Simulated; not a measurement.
Task: the spin response to a magnetic field of YGa2, space group P6/mmm, with the Python package of the program (0.2.0). Give the script and its output. Settings (first run): PBEsol, PAW, cutoff 260 eV, 6×6×6 k-points, cold smearing of 0.3 eV, collinear spin.

```
Y Ga
1.0
     4.21700    0.00000    0.00000
    -2.10850    3.65203    0.00000
     0.00000    0.00000    4.11100
Y Ga
1 2
Direct
  0.00000 0.00000 0.00000
  0.33333 0.66667 0.50000
  0.66667 0.33333 0.50000
```

Script `yga2_zeeman.py`:
```python
"""Response of the spins of YGa2 to a Zeeman field."""

import dft as az
import numpy as np

TOLERANCE = 1e-08
ECUT = 260
XC = "PBEsol"
K_DENSITY = 3.4
SMEARING = "Marzari-Vanderbilt"
SMEARING_WIDTH = 0.3


def main() -> None:
    lattice = az.Lattice.of(
        (4.217, 0.0, 0.0),
        (-2.1085, 3.65202913, 0.0),
        (0.0, 0.0, 4.111),
    )
    sites = [
        ("Y", (0.0, 0.0, 0.0)),
        ("Ga", (1 / 3, 2 / 3, 0.5)),
        ("Ga", (2 / 3, 1 / 3, 0.5)),
    ]
    crystal = az.Crystal(lattice=lattice)
    for symbol, position in sites:
        crystal = crystal.atom(symbol, position)

    job = (
        crystal.calculation()
        .scf(tolerance=TOLERANCE)
        .basis(ECUT, density_ratio=8)
        .functional(XC)
        .kpoints(density=K_DENSITY)
        .occupations(SMEARING, width=SMEARING_WIDTH)
        .accuracy("low")
        .spin("collinear")
    )
    # the field acts on the spins alone; such large fields lift the response over the noise
    rows = []
    for tesla in [0, 100, 200, 400]:
        report = (job.magnetic_field(tesla) if tesla else job).run(threads=1, backend="cpu").report
        rows.append((tesla, report["magnetization_mub"], report["free_energy_ev"], report["components"].get("e_zeeman", 0.0)))
    print("         B (T)      moment muB            F eV  Zeeman term eV")
    for row in rows:
        print(f"{str(row[0]):>14s}  {row[1]:14.4f}  {row[2]:14.5f}  {row[3]:14.5f}")
    slope = np.polyfit([row[0] for row in rows], [row[1] for row in rows], 1)[0]
    print(f"dM/dB = {1000 * slope:.4f} muB per 1000 T per cell")


if __name__ == "__main__":
    main()
```

```console
$ python yga2_zeeman.py
DeckWarning: basis.ecutwfc = 260 eV is below the records' recommended 420 eV, and the density's cutoff is lower with it unless basis.ecutrho_ratio is high enough to keep the records' density cutoff: compare with a run at a higher cutoff
RunWarning: this spin-polarised run has no starting moment large enough to seed its density, so its SCF can try parallel moments of its own, which can die out, and starts no order whose moments cancel. Behind that start scf.lower_state_search: light tries no [...]
         B (T)      moment muB            F eV  Zeeman term eV
             0          0.0000    -11281.92292         0.00000
           100          0.0095    -11281.92295        -0.00006
           200          0.0191    -11281.92303        -0.00022
           400          0.0381    -11281.92336        -0.00088
dM/dB = 0.0951 muB per 1000 T per cell
```
(Warnings from the package without file and line, shortened.)

What to keep in mind:
- These settings explore the input space; cutoff and mesh may be short of convergence.
- The cutoff lies under the one recommended for these potentials.
- The mesh is modest for a metal, so energies can be off by several to tens of meV an atom and pressures by half a GPa or more; differences at equal mesh fare better.
- The structure is a deposited one; some such entries were measured under pressure or heat, so a shift against it needn't be the functional's error alone.
- Orbital magnetism is left out. The response of a metal hangs strongly on mesh and smearing, and a straight-line fit holds only where the moment is linear in the field.
- It ran for 17 s on 1 thread of Arm Neoverse V1, with other jobs on the host, peak memory 0.41 GiB.

(Lines on the test bed's own set-up are left out of the output.)
